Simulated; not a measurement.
CaSn: a faulty run and its cure

Someone meant to compute CaSn with PBE, plane waves and PAW and wrote this input.

```yaml
crystal:
  lattice:
    - [2.4137587036, -5.7536516561, 0.0]
    - [2.4137587036, 5.7536516561, 0.0]
    - [0.0, 0.0, 4.38320957]
  atoms:
    - { symbol: Ca, position: [0.1333139, 0.8666861, 0.25] }
    - { symbol: Ca, position: [0.8666861, 0.1333139, 0.75], spin: 2.0 }
    - { symbol: Sn, position: [0.4156536, 0.5843464, 0.25] }
    - { symbol: Sn, position: [0.5843464, 0.4156536, 0.75] }
basis:
  ecutwfc: 420
kpoints:
  mp_grid: { grid: [10, 10, 10] }
hamiltonian:
  xc: pbe
scf:
  occupations: { method: gaussian, width: 0.1 }
output:
  forces: true
  stress: true
  eigenvalues: true
  populations: true
magnetization:
  spin_polarized: false
```

Output, shortened:

```text
Error: inconsistent input (magnetization.spin_polarized): false but per-atom `spin:`, `per_species`, `initial_magnetization`, `magnetic_field`, or `spin_locking` is set
```

Problem. Which fault does the input hold?
A. A relaxation cut at too few steps
B. A cutoff far under the potentials' need
C. An atom left out of the cell, with fixed occupations
D. An unconverged density accepted at the iteration limit
E. Starting moments without spin polarisation

Solution. E. Moments need two spin channels. The cure is the moments removed, as this run is meant to be without spin (a magnetic crystal would need spin polarisation switched on instead).

Mended input, as a difference:

```diff
 crystal:
   atoms:
-    - { symbol: Ca, position: [0.8666861, 0.1333139, 0.75], spin: 2.0 }
+    - { symbol: Ca, position: [0.8666861, 0.1333139, 0.75] }
-magnetization:
-  spin_polarized: false
```

With the mended input the run converges and gives a pressure of 0.47 GPa, no gap.